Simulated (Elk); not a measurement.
MgTe:

```
Te Mg
1.0
     0.00000    3.23200    3.23200
     3.23200    0.00000    3.23200
     3.23200    3.23200    0.00000
Te Mg
1 1
Direct
  0.25000 0.25000 0.25000
  0.00000 0.00000 0.00000
```

The cell comes from a database or a generator and needn't be the stable form of this composition.

Base run:

- Program: Elk 11.2.3 (patched build)
- Functional: PBE
- Potentials or basis: APW+lo
- rgkmax: 8
- k mesh: 7 × 7 × 7
- Occupations: fermi-dirac, width 0.05 eV
- Spin: no spin polarisation

Its results: band gap on the k mesh 2.42 eV, direct.

**Question.** The run is repeated on the same cell with these changes: functional from PBE to LDA. What comes out?

**Answer.** Band gap on the k mesh 2.18 eV, direct.

Caveats: spin-orbit coupling is left out, which moves the levels of the heavy elements; some core charge leaks from the spheres.

Wall times with 2 atoms in the input: LDA band structure, 21 s; PBE band structure, 22 s. They ran on 2 threads of Arm Neoverse V2. Launch command: `OMP_NUM_THREADS=2 elk`. This isn't a like-for-like benchmark. The hosts were shared, so the times are rough.
